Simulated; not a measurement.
Set up this calculation, as the native input.

```
Task                                : band structure
Functional                          : r2SCAN
Potentials or basis                 : built-in PAW
Cutoff                              : 500 eV (not typed: the program's choice for these potentials)
k mesh                              : 8 × 8 × 8
Occupations                         : fermi-dirac, width 0.05 eV
Spin                                : collinear spin, ferromagnetic start
Starting moments                    : [7.0, 0.0, 0.0, 0.0] μB
Path                                : [["G", "L", "B1"], ["B", "Z", "G", "X"], ["Q", "F", "P1", "Z"], ["L", "P"]]
Points for each segment of the path : 14
```

Crystal: NaGdSe2.

```
CELL_PARAMETERS angstrom
2.08535 1.20398 6.91235
-2.08535 1.20398 6.91235
0.00000 -2.40796 6.91235
ATOMIC_POSITIONS crystal
Gd 0.00000 0.00000 0.00000
Se 0.25547 0.25547 0.25547
Se 0.74453 0.74453 0.74453
Na 0.50000 0.50000 0.50000
```

The cell comes from a database or a generator and needn't be the stable form of this composition.

These files were run (other wordings do the same):

input.yaml

```yaml
crystal:
  lattice:
    - [2.0853537864, 1.2039795699, 6.9123453563]
    - [-2.0853537864, 1.2039795699, 6.9123453563]
    - [0.0, -2.4079591399, 6.9123453563]
  atoms:
    - { symbol: Gd, position: [0.0, 0.0, 0.0], spin: 7.0 }
    - { symbol: Se, position: [0.25546619, 0.25546619, 0.25546619] }
    - { symbol: Se, position: [0.74453381, 0.74453381, 0.74453381] }
    - { symbol: Na, position: [0.5, 0.5, 0.5] }
hamiltonian:
  xc: r2scan
  pseudopotentials: { kind: paw }
magnetization:
  spin_polarized: true
kpoints:
  mp_grid: { grid: [8, 8, 8] }
  band_path:
    path:
      - [[0.0, 0.0, 0.0], [0.5, 0.0, 0.0], [0.5, 0.1868920201, -0.1868920201]]
      - [[0.8131079799, 0.5, 0.1868920201], [0.5, 0.5, 0.5], [0.0, 0.0, 0.0], [0.34344601, 0.0, -0.34344601]]
      - [[0.65655399, 0.34344601, 0.0], [0.5, 0.5, 0.0], [0.65655399, 0.65655399, 0.1868920201], [0.5, 0.5, 0.5]]
      - [[0.5, 0.0, 0.0], [0.8131079799, 0.34344601, 0.34344601]]
    npoints: 14
scf:
  occupations: { method: fermi_dirac, width: 0.05 }
  n_extra_bands: 10
output:
  forces: true
  stress: true
  eigenvalues: true
  fatbands: false
```

Potentials or basis: built-in PAW.

Run with:

```bash
$ dft run input.yaml --threads 2 --pin off --max-ram 5632MiB --backend cpu --events-out ev --progress --plain --runs-dir out
```

Results of the run:

```yaml
Pressure: 0.1 GPa
Largest_force: 0.013 eV/Å
Band_gap_on_the_k_mesh: 1.93 eV, indirect (least direct gap 2.51 eV)
Band_gap_along_the_path: 1.93 eV, indirect (least direct gap 2.51 eV)
Net_moment: 7.00 μB per cell
Absolute_moment: 7.18 μB per cell
Site_moments: Gd +6.99; Se -0.03; Na -0.00 μB
```

Caveat: the magnetic or orbital state may not be the lowest; spin-orbit coupling is left out, which moves the levels of the heavy elements; a cell with one magnetic atom can't hold antiferromagnetic order, which such compounds often take; without U or exact exchange the f levels are misplaced, which can shift volumes; the PAW data sets come from PBE, with cores solved anew for the run's functional, which leaves a small shift of forces and pressure.

Run time: 2.3 min on 2 threads of Intel(R) Xeon(R) Processor @ 2.50GHz (Skylake/Cascade Lake) (shared host), peak memory 1 GiB.
